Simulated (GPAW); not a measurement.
A run of GPAW 26.7.0 is set up as follows.

Contents of run.py:

```python
from ase.eos import EquationOfState
from ase.io import Trajectory
from ase.spacegroup import crystal
from ase.units import GPa
from gpaw import GPAW, PW, setup_paths

setup_paths.insert(0, '.')

# Te 2d
# Pd 1a
atoms = crystal(['Te', 'Pd'],
                basis=[[0.6666666667, 0.3333333333, 0.75],
                       [0.0, 0.0, 0.0]],
                spacegroup=164, setting=1,  # P-3m1
                cellpar=[4.0365, 4.0365, 5.1262, 90.0, 90.0, 120.0],
                primitive_cell=True)

traj = Trajectory('eos.traj', 'w')
volumes, energies = [], []
for x in [0.94, 0.96, 0.98, 1.0, 1.02, 1.04, 1.06]:
    a = atoms.copy()
    a.set_cell(atoms.cell * x**(1 / 3), scale_atoms=True)
    calc = GPAW(mode=PW(600),
                xc='PBE',
                kpts={'size': (6, 6, 4), 'gamma': True},
                occupations={'name': 'fermi-dirac', 'width': 0.05},
                nbands=26,
                convergence={'density': 1e-05, 'energy': 1e-05},
                maxiter=150,
                txt=f'eos-{x:.2f}.txt')
    a.calc = calc
    energies.append(a.get_potential_energy(force_consistent=True))
    volumes.append(a.get_volume())
    p = -a.get_stress()[:3].mean() / GPa
    calc.write(f'eos-{x:.2f}.gpw')
    traj.write(a)
    print(f'{x:.2f} {volumes[-1]:10.4f} A^3 {energies[-1]:14.6f} eV {p:9.3f} GPa', flush=True)

v0, e0, B = EquationOfState(volumes, energies, eos='birchmurnaghan').fit()
print(f'V0 = {v0:.4f} A^3, E0 = {e0:.6f} eV, B0 = {B / GPa:.2f} GPa')
```

Potentials or basis: PAW data sets generated in the run's folder for this functional, pw.

Command:

```sh
$ gpaw-setup -f PBE Pd Te
$ OMP_NUM_THREADS=1 python run.py
```

(1) Estimate the equilibrium volume.

(2) Estimate the bulk modulus at fixed shape and positions.

Results:

(1) 25.78 Å³/atom (rough: see the caveat).

(2) 79 GPa (rough).

Caveat: the minimum lies near or beyond the end of the volumes run; the cell was scaled at fixed shape and fractional positions, which overstates the stiffness of a crystal with free parameters, most of all of layers and chains.

Cost: a run of the PBE equation of state behind this (3 atoms in its input) took 2.6 min of wall time on one thread of Intel Xeon 6975P-C (Granite Rapids). The host was shared with other jobs, which can slow a run.
